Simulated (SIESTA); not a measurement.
This SIESTA 5.4.2 run on AlRh needs a look.

Contents of run.py:

```python
from ase import Atoms
from ase.calculators.siesta import Siesta
from ase.units import Ry, GPa

atoms = Atoms(
    ['Rh', 'Al'],
    cell=[
        [2.97732247, 0.0, 0.0],
        [0.0, 2.97732247, 0.0],
        [0.0, 0.0, 2.97732247],
    ],
    scaled_positions=[
        [0.5, 0.5, 0.5],
        [0.0, 0.0, 0.0],
    ],
    pbc=True,
)

fdf = {
    'SCFMustConverge': False,
    'OccupationFunction': 'FD',
    'ElectronicTemperature': '0.05 eV',
    'MaxSCFIterations': '60',
    'SCF.Mixer.Method': 'Linear',
    'SCF.Mixer.Weight': '1.0',
    'SCF.Mixer.History': '8',
    'SCF.DM.Tolerance': '5.0e-05',
    'SCF.H.Tolerance': '1.0e-03 eV',
    'WriteForces': 'true',
    'Charge.Mulliken': 'end',
    'PAO.Basis': ['Rh.1 5', 'n=4 0 2', '  2.902 0.000', 'n=5 0 2', '  8.446 0.000', 'n=4 1 2', '  3.313 0.000', 'n=5 1 1', '  8.446', 'n=4 2 2', '  5.624 0.000'],
}
calc = Siesta(
    label="AlRh",
    command="siesta < PREFIX.fdf > PREFIX.out",
    pseudo_path="pseudos",
    pseudo_qualifier="",
    xc=('GGA', 'PBE'),
    basis_set="DZP",
    mesh_cutoff=800 * Ry,
    energy_shift=0.003 * Ry,
    kpts=[6, 6, 6],
    spin="non-polarized",
    fdf_arguments=fdf,
)
atoms.calc = calc

print(f"energy = {atoms.get_potential_energy():.6f} eV")
free = atoms.get_potential_energy(force_consistent=True)
print(f"free energy = {free:.6f} eV")
print("forces (eV/A):")
print(atoms.get_forces(apply_constraint=False).round(6))
print("stress (GPa, Voigt order, tension positive):", (atoms.get_stress() / GPa).round(4))
```

Potentials or basis: PseudoDojo 0.4 standard (PBE files), DZP (energy shift 0.003 Ry; two zetas on semicore shells).

Launch:

```bash
$ python run.py
```

Output:

```text

```

What happened, and what is wrong with the input?

The calculation hadn't finished when its time ran out. The input holds a flaw that was put in on purpose: linear mixing with far too large a weight (SCF.Mixer.Method = Linear; SCF.Mixer.Weight = 1.0).

Run time: the PBE single point behind this (2 atoms in its input) was stopped at its time limit after 4 min of wall time on one thread of AMD EPYC 9R45 (Zen 5). The host was shared with other jobs.
